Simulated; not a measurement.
The system is PtSe2 (Sudovikovite).

```
Pt Se
1.0
     3.72400    0.00000    0.00000
    -1.86200    3.22508    0.00000
     0.00000    0.00000    5.06200
Pt Se
1 2
Direct
  0.00000 0.00000 0.00000
  0.66667 0.33333 0.75000
  0.33333 0.66667 0.25000
```

Program: an electronic-structure code. Alike in all runs: task band structure; potentials or basis all-electron LAPW, scalar-relativistic; no spin polarisation; cell as given; k mesh 8 × 8 × 5; smearing fermi-dirac 0.05 eV; basis error allowed 0.002 eV/atom.

Q: Order these runs on this cell by their pressure, lowest first.
A. level LDA; cutoff (eV) 293
B. level r2SCAN; cutoff (eV) 292
C. level PBEsol; cutoff (eV) 292

A: A (-0.4 GPa), C (2.1 GPa), B (4.9 GPa).

Runs at the PBE level aren't shown here.

Cost: 3 timed runs behind this (inputs of 3 atoms) took 24 to 32 s of wall time each, on 2 threads of Arm Neoverse V2. The hosts were shared, so the times are rough. The program was a development build.
